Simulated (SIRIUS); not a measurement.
# LaP under changes of volume

One of the cells (27.339 Å³/atom); the others are scaled copies at fixed shape and fractional positions:

```
La P
1.0
     0.00000    3.01250    3.01250
     3.01250    0.00000    3.01250
     3.01250    3.01250    0.00000
La P
1 1
Direct
  0.00000 0.00000 0.00000
  0.50000 0.50000 0.50000
```

- Program: SIRIUS 7.10.0
- Functional: PBEsol
- Potentials or basis: PseudoDojo 0.4.1 PBEsol standard (scalar relativistic)
- Cutoff: 1500 eV
- Density cutoff: 6000 eV
- k mesh: 8 × 8 × 8
- Occupations: fermi-dirac, width 0.05 eV
- Spin: no spin polarisation

```tsv
volume (Å³/atom)	energy over the lowest point (meV/atom)	pressure (GPa)
25.699	?	?
26.245	1.66	1.3
26.792	0.00	-0.3
27.339	3.57	-1.8
27.886	11.93	-3.1
28.432	24.64	-4.3
28.979	41.30	-5.4
```

Problem. What does the run at 25.699 Å³/atom give?

Solution. Energy over the lowest point 9.08 meV/atom; pressure 3.1 GPa.

Worked out: A Birch-Murnaghan fit of order 3 (a polynomial in V^(-2/3)) to the other rows has its minimum at 26.68 Å³/atom with B0 = V·E''(V) = 76 GPa and B' = 3.6. It gives 9.09 meV/atom at 25.699 Å³/atom, against the run's 9.08, and -dE/dV = 3.1 GPa, against 3.1.

Energies are extrapolated to zero smearing.

Time and hardware: 7 timed runs behind this (PBEsol single point; inputs of 2 atoms) needed 2.5 to 3.6 min of wall time each (median 2.9 min), on one thread of Arm Neoverse V1. The hosts were shared with other jobs.
